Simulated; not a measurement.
A plane-wave DFT run (scalar-relativistic PAW potentials unless the input names others): input and command.

```yaml
crystal:
  lattice:
    - [8.5792003305, 0.0, 0.0]
    - [0.0, 10.8699211123, 0.0]
    - [0.0, 0.0, 3.9915155621]
  atoms:
    - { symbol: Sb, position: [0.5975880569, 0.3708384468, 0.2620613339] }
    - { symbol: Sb, position: [0.4024119431, 0.6291615532, 0.7620613339] }
    - { symbol: Sb, position: [0.9024119431, 0.8708384468, 0.7620613339] }
    - { symbol: Sb, position: [0.0975880569, 0.1291615532, 0.2620613339] }
    - { symbol: S, position: [0.3349174657, 0.4706150659, 0.2620629555] }
    - { symbol: S, position: [0.6650825343, 0.5293849341, 0.7620629555] }
    - { symbol: S, position: [0.1650825343, 0.9706150659, 0.7620629555] }
    - { symbol: S, position: [0.8349174657, 0.0293849341, 0.2620629555] }
    - { symbol: Br, position: [0.0418995102, 0.7050565525, 0.2620757105] }
    - { symbol: Br, position: [0.9581004898, 0.2949434475, 0.7620757105] }
    - { symbol: Br, position: [0.4581004898, 0.2050565525, 0.7620757105] }
    - { symbol: Br, position: [0.5418995102, 0.7949434475, 0.2620757105] }
basis:
  ecutwfc: 420
kpoints:
  mp_grid: { grid: [4, 4, 8] }
hamiltonian:
  xc: pbe
  hubbard: { sites: [{ species: Sb, l: f, u_eff: 30.0 }] }
scf:
  occupations: { method: gaussian, width: 0.02 }
  max_iter: 100
output:
  forces: true
  eigenvalues: true
  stress: true
```

```bash
dft run input.yaml --threads 1 --pin off --max-ram 2560MiB --backend cpu --events-out ev --progress --plain --runs-dir out
```

Q: What will the program do with this input?

A: The program refuses it, because of a U on a shell that isn't there (hamiltonian.hubbard: not typed → {"sites": [{"species": "Sb", "l": "f", "u_eff": 30.0}]}). Without that key it is accepted.

Abridged log:
```
Error: inconsistent input (hamiltonian.hubbard.sites[].l, hamiltonian.hubbard.sites[].shell): the file of Sb doesn't list 4f, and it can't be added: PBE doesn't bind the shell 4f of the free atom, whose level lies at +1.08 eV. Type an atom or ion with it (hamiltonian.pseudopotentials.projection_atoms), take another file or name another shell
```